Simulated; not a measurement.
Structure: AgO (P2_1/c) from a database structure, at its r2SCAN minimum. Space group P2_1/c (No. 14), monoclinic; conventional cell a = 5.786 Å, b = 3.535 Å, c = 5.531 Å, β = 106.9°, 13.53 Å³ an atom. Around Ag lie 2 O at 2.13 Å; around Ag lie 4 O at 2.03 Å; around O lie 3 Ag at 2.03–2.13 Å.

```cif
data_structure
_symmetry_space_group_name_H-M 'P2_1/c'
_symmetry_Int_Tables_number 14
_cell_length_a 5.7857
_cell_length_b 3.5351
_cell_length_c 5.5312
_cell_angle_alpha 90.000
_cell_angle_beta 106.926
_cell_angle_gamma 90.000
_cell_volume 108.23
loop_
_atom_site_label
_atom_site_type_symbol
_atom_site_symmetry_multiplicity
_atom_site_Wyckoff_symbol
_atom_site_fract_x
_atom_site_fract_y
_atom_site_fract_z
_atom_site_occupancy
Ag1 Ag 2 a 0.00000 0.50000 0.50000 1
Ag2 Ag 2 d 0.50000 0.50000 0.00000 1
O1 O 4 e 0.70718 0.16900 0.27968 1
```

The questions ask for values computed with an electronic-structure code on this geometry. No magnetic order and no zero-point or thermal motion.

Problem. What gap does r2SCAN give, and where are the band edges?

Solution. With r2SCAN the valence top lies at E and the conduction bottom at k = (0.266, 0.161, -0.346), 0.18 eV higher; the smallest vertical gap, at k = (1/3, 0, -1/6), is 0.46 eV.

Problem. How does the gap change from r2SCAN to PBE+SOC (6×8×6)?

Solution. The PBE+SOC gap is indirect, 0.06 eV (Γ to k = (0.266, 0.161, -0.346)), below the direct gap of 0.39 eV at k = (1/3, 0, -1/6). (This is within a few times the smearing of 0.02 eV, so the filling near the edges can be smeared.) The gap differs by -0.12 eV from r2SCAN's.

Problem. How does the gap change from r2SCAN to HSE06 (4×4×4)?

Solution. With HSE06 the valence top lies at E and the conduction bottom at k = (0.266, 0.161, -0.346), 0.88 eV higher; the smallest vertical gap, at Γ–A (0.50 of the way from Γ), is 1.09 eV. The gap differs by +0.70 eV from r2SCAN's.

Problem. Roughly how does the cost of the PBE+SOC run (6×8×6) compare with r2SCAN's (6×8×6)?

Solution. About 3 times as much (100 core-seconds against 30 core-seconds, on 4 threads of AMD EPYC 9R45 96-Core Processor (Zen 5), with other jobs on the host).

Problem. What do these levels agree on?

Solution. All these functionals give a gap of the same kind, indirect.

Only the levels marked +SOC include spin-orbit coupling.

Where an edge lies off the special points, it is a point of the mesh or the k point where a search put PBE's edge or least direct gap, reused for the other functionals, whose own edges may lie a little apart.

Gaps or overlaps of about a tenth of an eV are at the limit of these meshes: between the points read a gap can be smaller or closed.

Coordinates of k points refer to the reciprocal vectors of the primitive cell of the runs.

The meshes of the hybrids are coarse, so their gaps aren't converged to the digits shown.

PBE's own run along the path (0.11 eV) came before the search for the edges and missed one, so it isn't listed.
